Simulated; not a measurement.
**How HfCo answers to pressure**

```
Hf Co
1.0
     3.16400    0.00000    0.00000
     0.00000    3.16400    0.00000
     0.00000    0.00000    3.16400
Hf Co
1 1
Direct
  0.50000 0.50000 0.50000
  0.00000 0.00000 0.00000
```

The cell is COD entry 1525530, as deposited and not checked against the literature; nothing was relaxed.

Other magnetic orders may lie lower; this is the state that the run reached.

No spin–orbit coupling, which matters for the heavy atoms here.

Method: DFT, PBE, all-electron LAPW, scalar-relativistic.

The runs use a Γ-centred 13×13×13 k mesh, Fermi–Dirac smearing of 0.08 eV, basis error target 0.5 meV/atom, spin-polarised from start moments Co2 2 μB.

The cell is scaled evenly with fractional coordinates held.

```json
{"V/V(cell)": "0.9405", "P (GPa)": "10.97", "cell moment (μB)": "0.736"}
{"V/V(cell)": "0.9700", "P (GPa)": "5.33", "cell moment (μB)": "0.792"}
{"V/V(cell)": "1.0000", "P (GPa)": "0.42", "cell moment (μB)": "0.846"}
{"V/V(cell)": "1.0300", "P (GPa)": "-3.78", "cell moment (μB)": "0.890"}
```

Problem. From the rows at 0.9700 and 1.0300, what is the bulk modulus at the cell's volume?

Solution. B = −ΔP/Δln V = −[(-3.78) − (5.33)]/0.06002 = 151.8 GPa.

In a magnetic metal the moment, and with it the modulus, depend on the k mesh by some per cent, and the slopes vary along the table.

Problem. How does the moment scale with volume?

Solution. dln M/dln V = ln(0.890/0.792)/0.06002 = 1.9: expansion raises it.

Problem. Predict the row at V/V(cell) = 1.0600. How far is a linear estimate of P off?

Solution. P = -7.41 GPa, moment 0.921 μB. The linear estimate P(cell) − B ln(V/V(cell)) = -8.43 GPa misses by 1.02 GPa, since the modulus falls on expansion.

Run times: 5 timed runs behind this (inputs of 2 atoms) took 77 s to 1.7 min of wall time each (median 86 s), on one thread (processor not recorded). The program was a development build.
